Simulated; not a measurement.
Free-standing chains of the atoms of CsI, named by their start (strip: triangular double chain, ladder: square double chain); atoms and period are relaxed, and energies count from relaxed bulk CsI (Fm-3m, not its usual structure, 55.69 Å³/atom, gap on the mesh 3.91 eV).

Level of theory: DFT PBEsol, scalar-relativistic, plane waves, PAW.

Cutoff 420 eV; k points 1×1×10 on the computed 2-atom cell (Γ-centred); Gaussian smearing, width 0.05 eV; collinear spin from starting moments 0.5 0.5 μB.

Start (dimerised chain):

```
Cs I
1.0
     9.00000    0.00000    0.00000
     0.00000    9.30000    0.00000
     0.00000    0.00000    6.87383
Cs I
1 1
Cartesian
  4.5000 4.6500 0.0000
  4.5000 4.6500 3.1963
```

Relax it.

The free energy falls by 62 meV/atom.

```
excess energy (eV per host atom) : 0.427
period (Å)                       : 7.043
gap on the mesh (eV)             : 3.57
size of the moment (μB per cell) : 0.00
```

Relaxed structure:
```yaml
crystal:
  lattice:
    - [9.00000, 0.00000, 0.00000]
    - [0.00000, 9.30000, 0.00000]
    - [0.00000, 0.00000, 7.04302]
  atoms:
    - { symbol: Cs, position: [0.50000, 0.50000, 0.98248] }
    - { symbol: I, position: [0.50000, 0.50000, 0.48252] }
```

Spin-orbit coupling is left out, which matters for the bands of heavy elements.

Each run keeps its start's symmetry and one magnetic start, so lower states can exist.

Time: 68 s on 2 threads of Intel(R) Xeon(R) Platinum 8259CL CPU @ 2.50GHz (Skylake/Cascade Lake) (shared host), peak memory 0.8 GiB.